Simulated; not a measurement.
HgS:

```xyz
2
Lattice="0.0000 2.9259 2.9259 2.9259 0.0000 2.9259 2.9259 2.9259 0.0000" Properties=species:S:1:pos:R:3 pbc="T T T"
Hg    0.0000    0.0000    0.0000
S     4.3888    4.3888    4.3888
```

Measurements of this composition are mostly on another form, of space group No. 152.

Program: an electronic-structure code. Alike in all runs: potentials or basis built-in PAW; cell as given; cutoff (eV) 420. Hardware: 2 threads of Intel(R) Xeon(R) Processor @ 2.50GHz (Skylake/Cascade Lake), on a shared host.

**Question.** Order these runs on this cell by their wall time, lowest first.
A. task band structure; level HSE03; spin off; k mesh 4 × 4 × 4; smearing fermi-dirac 0.05 eV; points for each segment of the path 4; mesh quality coarse
B. task band structure; level LDA; spin SOC, no magnetisation; k mesh 6 × 6 × 6; smearing fermi-dirac 0.05 eV; points for each segment of the path 14; mesh quality not flagged
C. task single point; level PBE0; spin SOC, no magnetisation; k mesh 4 × 4 × 4; smearing fermi-dirac 0.05 eV; mesh quality coarse
D. task band structure; level revPBE; spin off; k mesh 8 × 8 × 8; smearing fermi-dirac 0.05 eV; points for each segment of the path 14; mesh quality not flagged
E. task single point; level PBE; spin off; k mesh 8 × 8 × 8; smearing gaussian 0.029 eV; mesh quality not flagged

**Answer.** E (2 s), D (6 s), B (19 s), C (110 s), A (300 s).

Caveats: some runs use coarse meshes.
